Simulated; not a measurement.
The system is Si2NiP3.

```xyz
6
Lattice="-1.7538 5.5354 2.6405 1.7538 -5.5354 2.6405 1.7538 5.5354 -2.6405" Properties=species:S:1:pos:R:3 pbc="T T T"
Ni    0.0000    5.5354    1.3324
P     0.0000    7.3306    0.0607
P     0.0000    3.7402    0.0607
P     0.0000    0.0000    5.2560
Si    0.0000    1.8244    1.2834
Si    1.7538    3.7110   -1.3571
```

The cell comes from a database or a generator and needn't be the stable form of this composition.

| Item | Value |
| --- | --- |
| Program | unnamed code |
| Task | single point |
| Functional | PBE |
| Potentials or basis | built-in PAW |
| Cutoff | 420 eV (not typed: the program's choice for these potentials) |
| k mesh | 9 × 9 × 9 |
| Occupations | fermi-dirac, width 0.05 eV |
| Spin | collinear spin, ferromagnetic start |
| Starting moments | [1.0, 0.0, 0.0, 0.0, 0.0, 0.0] μB |

On this cell: pressure 2.7 GPa; largest force 0.088 eV/Å; net moment 0.00 μB per cell; band gap on the k mesh none (metal or under the smearing width).

The same run follows on a disturbed copy (atoms moved at random, drawn with an rms of 0.05 Å):

```
Ni P Si
1.0
    -1.75380    5.53540    2.64048
     1.75380   -5.53540    2.64048
     1.75380    5.53540   -2.64048
Ni P Si
1 3 2
Cartesian
  -0.0016 5.5206 1.3078
  -0.0498 7.3013 0.0127
  0.0075 3.7619 0.0338
  -0.0086 -0.0340 5.2067
  0.0293 1.8595 1.2837
  1.7666 3.7642 -1.3600
```

Problem. What does the disturbed cell give?

Solution. The energy (extrapolated to zero smearing) moves by +23.0 meV/atom; pressure 3.3 GPa; largest force 1.586 eV/Å; net moment 0.00 μB per cell; band gap on the k mesh none (metal or under the smearing width).

Forces on the atoms (eV/Å):
```
Ni  -0.072  0.118 -0.095
P    1.127  0.568  0.961
P    0.059 -0.171  0.206
P    0.077  0.932  0.248
Si  -1.054 -0.506 -0.981
Si  -0.138 -0.941 -0.338
```

Stress tensor (GPa, compression positive):
```
 4.46 -0.35  1.90
-0.35  1.44 -1.76
 1.90 -1.76  3.98
```

Caveats: the starting moments weren't kept.

Time and hardware: of two timed runs behind this (PBE single point; inputs of 6 atoms), the shorter took 45 s of wall time and the longer 2.1 min, on 2 threads of Arm Neoverse V2. Launch command: `dft run input.yaml --threads 2 --pin off --max-ram 5120MiB --backend cpu --events-out ev --progress --plain --runs-dir out`. The hosts were shared, so the times are rough. The program was a development build.
